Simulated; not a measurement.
**Density of states of YbInCu₄**

Space group F-43m (No. 216). a = 7.157 Å, b = 7.157 Å, c = 7.157 Å, α = 90.00°, β = 90.00°, γ = 90.00°
```
atom  site  symmetry       x       y       z
  Yb    4c      -43m  0.2500  0.2500  0.2500
  In    4a      -43m  0.0000  0.0000  0.0000
  Cu   16e       .3m  0.1254  0.3746  0.8746
```

The runs use the primitive cell with vectors (0.000, 3.579, 3.579), (3.579, 0.000, 3.579), (3.579, 3.579, 0.000) Å, to which the k mesh refers.

The cell is COD entry 1527667, as deposited and not checked against the literature; nothing was relaxed.

Semilocal functionals without a Hubbard term describe localised f shells poorly; where the shell is localised, the real material differs.

Spin–orbit coupling is left out, though it moves levels of the heavy atoms by tenths of an eV or more.

Level of theory: DFT, PBE, all-electron LAPW, scalar-relativistic.

Settings: a Γ-centred 7×7×7 k mesh, Fermi–Dirac smearing of 0.05 eV, basis error target 1 meV/atom, no spin polarisation.

Problem. Which of the resolved shells contributes most within 0.3 eV of the Fermi level?

Solution. Yb 4f, with 63 % of all states there; In 5p follows with 12 %.

Problem. Where is the centre of the filled Cu 3d states between -14 eV and the top of the filled states?

Solution. -2.95 eV from the Fermi level.

Problem. Tabulate the density of states.

Solution. States per eV and cell, averaged over 0.4 eV, from -9.0 to 6.0 eV, with energies (bin centres) from the Fermi level; empty bins are left out. The partial columns, the largest 3 alone, are projections on Löwdin-orthogonalised atomic shells (those that the program's projection atoms carry: the occupied ones and, for some elements, an empty d or f shell; other empty shells have no column), summed over atoms of an element. Weights on diffuse s and p shells depend on that basis and aren't pure angular character.
```csv
E (eV),total,Cu 3d,Yb 4f,Yb 5d
-8.9,0.22,0.00,0.00,0.00
-8.5,0.42,0.00,0.00,0.02
-8.1,0.58,0.01,0.00,0.04
-7.7,0.77,0.02,0.00,0.08
-7.3,1.13,0.05,0.00,0.15
-6.9,1.39,0.10,0.00,0.22
-6.5,0.52,0.06,0.00,0.09
-6.1,0.79,0.12,0.00,0.13
-5.7,2.62,0.53,0.00,0.50
-5.3,1.28,0.54,0.00,0.21
-4.9,1.98,0.70,0.00,0.31
-4.5,2.92,1.64,0.00,0.32
-4.1,9.82,7.68,0.02,0.47
-3.7,15.77,14.29,0.04,0.28
-3.3,16.87,15.61,0.04,0.30
-2.9,18.17,16.63,0.04,0.56
-2.5,21.52,20.43,0.08,0.37
-2.1,12.30,11.35,0.05,0.35
-1.7,5.01,4.00,0.08,0.26
-1.3,2.11,0.95,0.17,0.14
-0.9,3.24,0.95,0.62,0.40
-0.5,30.47,1.22,27.33,0.46
-0.1,8.79,0.63,6.06,0.52
0.3,1.38,0.19,0.31,0.23
0.7,0.19,0.03,0.00,0.02
1.1,1.40,0.15,0.01,0.54
1.5,4.07,0.44,0.04,1.43
1.9,2.18,0.19,0.02,0.80
2.3,2.69,0.18,0.01,1.05
2.7,3.41,0.20,0.01,1.71
3.1,6.50,0.34,0.01,3.35
3.5,3.17,0.15,0.00,1.54
3.9,0.99,0.04,0.00,0.38
4.3,0.90,0.03,0.00,0.35
4.7,0.86,0.03,0.00,0.32
5.1,0.73,0.02,0.00,0.23
5.5,1.42,0.03,0.00,0.34
5.9,2.41,0.05,0.00,0.42
```

Cost: the run behind this (6 atoms in its input) took 2.9 min (wall time) on 2 threads (processor not recorded). The program was a development build.
